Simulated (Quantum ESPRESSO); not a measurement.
Crystal: SnAs.

```
Sn As
1.0
     0.00000    2.84050    2.84050
     2.84050    0.00000    2.84050
     2.84050    2.84050    0.00000
Sn As
1 1
Direct
  0.00000 0.00000 0.00000
  0.50000 0.50000 0.50000
```

| Property | Result |
| --- | --- |
| Program | Quantum ESPRESSO 7.5 |
| Task | single point |
| Functional | PBEsol |
| Potentials or basis | GBRV 1.5 PBEsol |
| Cutoff | 925 eV |
| Density cutoff | 7401 eV |
| k mesh | 8 × 8 × 8 |
| Occupations | fermi-dirac, width 0.05 eV |
| Spin | no spin polarisation |

On this cell: pressure 1.3 GPa; largest force zero by symmetry; band gap on the k mesh none (metal or under the smearing width).

The same run follows on a disturbed copy (atoms moved at random, drawn with an rms of 0.05 Å):

```
Sn As
1.0
     0.00000    2.84050    2.84050
     2.84050    0.00000    2.84050
     2.84050    2.84050    0.00000
Sn As
1 1
Direct
  0.01115 0.00113 0.99703
  0.50723 0.49538 0.49176
```

Question: What does the disturbed cell give?

Answer: The energy (extrapolated to zero smearing) moves by +1.0 meV/atom; pressure 1.4 GPa; largest force 0.086 eV/Å; band gap on the k mesh none (metal or under the smearing width).

Forces in eV/Å, atoms in the order of the input:
```
Sn  -0.055 -0.045 -0.048
As   0.055  0.045  0.048
```

Timing: of two timed runs behind this (PBEsol single point; inputs of 2 atoms), the shorter took 23 s of wall time and the longer 1.9 min, on 2 MPI ranks of Arm Neoverse V2. Launch command of the longer: `OMP_NUM_THREADS=1 mpirun -n 2 pw.x -nk 2 -in pw.in > pw.out`. The hosts were shared with other jobs.
